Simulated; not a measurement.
Relaxed bulk TlF:

Space group Fm-3m (No. 225). a = 5.688 Å, b = 5.688 Å, c = 5.688 Å, α = 90.00°, β = 90.00°, γ = 90.00°
```
atom site symmetry x y z
  Tl    4a m-3m  0.0000  0.0000  0.0000
   F    4b m-3m  0.5000  0.0000  0.0000
```

Miller indices refer to the conventional cell of Fmmm (No. 69), a = 5.685 Å, b = 5.688 Å, c = 5.691 Å, α = 90.00°, β = 90.00°, γ = 90.00°. The bulk's gap is 2.25 eV.

The (001) slab of 4 planes, 8.5 Å thick with 15 Å of vacuum as cut; outer planes TlF (top) and TlF (bottom).

Method: DFT PBE, scalar-relativistic, plane waves, PAW. Plane waves to 420 eV, a k mesh through Γ of 7×7×1 on the computed 8-atom cell and Gaussian smearing (0.05 eV); no spin polarisation. The cell repeats along c with a dipole correction in the vacuum.

A negative surface energy shows that the bulk reference isn't the lowest state. The slab's middle planes relax by over 3 % too, so it holds no bulk-like region.

Results for the relaxed slab:

* Surface energy (mean of both faces): -0.07 J/m²
* Gap of the slab on the mesh: 3.47 eV

Relaxation lowers the energy by 0.174 J/m² a face; the largest move is 0.791 Å.

```
plane (bottom to top) atoms spacing to next, bulk (Å) relaxed (Å) change (%) rumpling (Å)
                    1    TlF                      2.845        2.447       -14.0         0.508
                    2    TlF                      2.845        3.917       +37.7         0.510
                    3    TlF                      2.845        2.447       -14.0         0.509
                    4    TlF                                                             0.508
```

Spin-orbit coupling is left out, which matters for the bands of heavy elements. An odd mesh misses points on the zone edge, so a gap read on it can be too wide.

Wall time of the runs, where recorded: PBE single point (2 runs, 2 to 8 atoms), 5.8 to 33 s each; PBE cell relaxation (2 atoms), 37 s; PBE relaxation (8 atoms), 5.8 min. They ran on one thread (processor not recorded). Launch command: `dft run input.yaml --threads 1 --pin off --max-ram 3072MiB --backend cpu --events-out ev --progress --plain --runs-dir out`. Each time covers all that its run computed. The program was a development build.
